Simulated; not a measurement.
DFT+U series on MnAu2 (I4/mmm)

```xyz
3
Lattice="-1.6815 1.6815 4.2960 1.6815 -1.6815 4.2960 1.6815 1.6815 -4.2960" Properties=species:S:1:pos:R:3 pbc="T T T"
Mn    0.0000    0.0000    0.0000
Au    0.0000    0.0000    3.0072
Au    0.0000    0.0000    5.5848
```

The geometry is a structure as deposited in COD (the entry's cell lengths or inner coordinates differ somewhat from later room-temperature determinations), held fixed and not relaxed.

The runs share PBE, 14×14×14 k mesh, Fermi–Dirac smearing of 0.05 eV. PAW means the program on its default frozen-core files; LAPW is all-electron LAPW. Site moments are integrated in spheres about the atoms, whose radii differ between the methods. Start moments of the first PAW run (μB): Mn1 4.

U is Dudarev's effective value on Löwdin-orthogonalised free-atom orbitals with fully localised double counting, unless a row says otherwise (a row with U and J takes Liechtenstein's form); the search for lower states is left at its default. Gaps are Kohn–Sham gaps on the k mesh over both spins.

Without U, PAW counts the shell on its file's own orbitals, so that entry can be offset from the others.

```csv
run,largest site moment PAW (μB),largest site moment LAPW (μB),gap PAW (eV),gap LAPW (eV),Mn d electrons PAW,electrons LAPW,P PAW (GPa),P LAPW (GPa)
no U,3.81,3.86,metal,metal,5.68,5.65,9.1,9.1
U = 1.5 eV on Mn d,4.02,–,metal,–,5.57,–,12.0,–
U = 3 eV on Mn d,4.18,4.24,metal,metal,5.48,5.48,14.8,14.8
U = 4.5 eV on Mn d,4.32,4.37,metal,metal,5.40,5.39,17.7,17.7
U = 7 eV on Mn d,4.47,4.54,metal,metal,5.27,5.27,21.7,21.7
```

Task: Give the eigenvalues of the occupation matrix of Mn1 d for «U = 1.5 eV on Mn d» by PAW.

Result: Majority spin: 0.96, 0.98, 0.98, 0.98, 0.99. Minority spin: 0.05, 0.14, 0.14, 0.14, 0.23.

Spin–orbit coupling is left out although heavy atoms are present. The magnetic state is the one that this cell and start allow. It needn't be the compound's measured order, which may need a larger cell or be absent.

Timing: 9 timed runs behind this (inputs of 3 atoms) took 36 s to 6.1 min of wall time each (median 51 s), on 2 threads of Arm Neoverse V1. Launch command: `dft run input.yaml --threads 2 --pin off --max-ram 6144MiB --backend cpu --events-out ev --progress --plain --runs-dir out`. The hosts were shared, and the program was a development build.
